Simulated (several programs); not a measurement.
# Many methods on one cell: SbSI (Pnma)

SbSI (Pnma) from a database of computed structures, relaxed with r2SCAN+rVV10 in the unnamed code, was computed with several methods. Space group Pnma (No. 62), orthorhombic; a = 8.625 Å, b = 4.087 Å, c = 10.238 Å in the conventional setting, 30.07 Å³ an atom. Sb is surrounded by 3 S at 2.48–2.69 Å and 2 I at 3.11 Å; S is surrounded by 3 Sb at 2.48–2.69 Å; I is surrounded by 2 Sb at 3.11 Å. No spin polarisation and no zero-point or thermal motion.

```
Sb S I
1.0
     8.62490    0.00000    0.00000
     0.00000   10.23818    0.00000
     0.00000    0.00000    4.08657
Sb S I
4 4 4
Cartesian
  5.3257 3.8509 1.1024
  3.2992 6.3873 3.1457
  7.6117 8.9700 3.1457
  1.0132 1.2682 1.1024
  2.9822 4.6589 1.1024
  5.6427 5.5793 3.1457
  1.3303 9.7780 3.1457
  7.2946 0.4602 1.1024
  0.0807 6.8932 1.1024
  8.5442 3.3450 3.1457
  4.2317 1.7741 3.1457
  4.3932 8.4641 1.1024
```

Gaps and times are for a single point on this cell; volume and bulk modulus come from each method's own relaxation or energy curve at fixed shape, which is too stiff where a cell has free coordinates or axes. Times are rough, from shared hosts (Arm Neoverse V1; Arm Neoverse V2). A double dagger marks a value from a curve with shape and coordinates held. The energy curve of GFN1-xTB (tblite) is jagged, so its SCF state, and with it the gap, is in doubt. PM6 (MOPAC), PM7 (MOPAC), GFN1-xTB (tblite), GFN2-xTB (tblite) treat a cluster of cells at its zone centre, which samples few k points: where these miss a band edge, the gap comes out too large for that reason alone. Gaps from k meshes are read at a limited set of points (mesh, symmetry points, PBE's band edges), so each method's own least gap may be somewhat smaller. xTB and the PM methods were fitted mostly to molecules, and can miss a solid's gap by electronvolts. Minimal bases can be far off for gaps. Times of the plane-wave ladder aren't listed, since it ran on unlike processors and cards. Curves at held shape can't give the bulk modulus of a layered or molecular crystal, so none is listed. d marks a direct gap, i an indirect one (no mark: not told apart), a dash a value that wasn't computed or didn't pass its checks.

```csv
method,kind,gap (eV),own volume (Å³/atom),bulk modulus (GPa),atoms computed,processor time
PBE-D3(BJ),semilocal,–,28.92,–,12,–
r2SCAN+rVV10,semilocal,–,30.07,–,12,–
PBE-D4,semilocal,–,28.83,–,12,–
GFN1-xTB (tblite),tight binding,3.34,–,–,cluster,–
GFN2-xTB (tblite),tight binding,1.59,–,–,cluster,–
PM7 (MOPAC),semi-empirical,6.01,31.12‡,–,cluster,–
PM6 (MOPAC),semi-empirical,5.49,–,–,cluster,–
PBE/SZV (CP2K),small basis,1.34 i,–,–,12,–
light PBE (260 eV and a coarse mesh),light plane-wave,1.63 i,–,–,12,12 s
PBE/DZVP (CP2K),small basis,1.56 i,31.78‡,–,12,–
PBE,semilocal,1.62 i,–,–,12,–
LDA,semilocal,1.50 i,–,–,12,–
r2SCAN,semilocal,1.91 i,–,–,12,–
HSE06,hybrid,2.28 i,–,–,12,–
PBE0,hybrid,2.89 i,–,–,12,–
```

Against HSE06 (2.28 eV) and with closed or daggered gaps left aside, the nearest gap at the points sampled is that of r2SCAN (-0.37 eV) and the farthest that of PM7 (MOPAC) (+3.73 eV). HSE06 is only a yardstick of convenience, and nearness to it can be luck.

Runs without a result: GLLB-SC (GPAW) (single point, out of time).

No spin-orbit coupling is included; it can move band edges with weight on the heavy atoms by tenths of an eV.
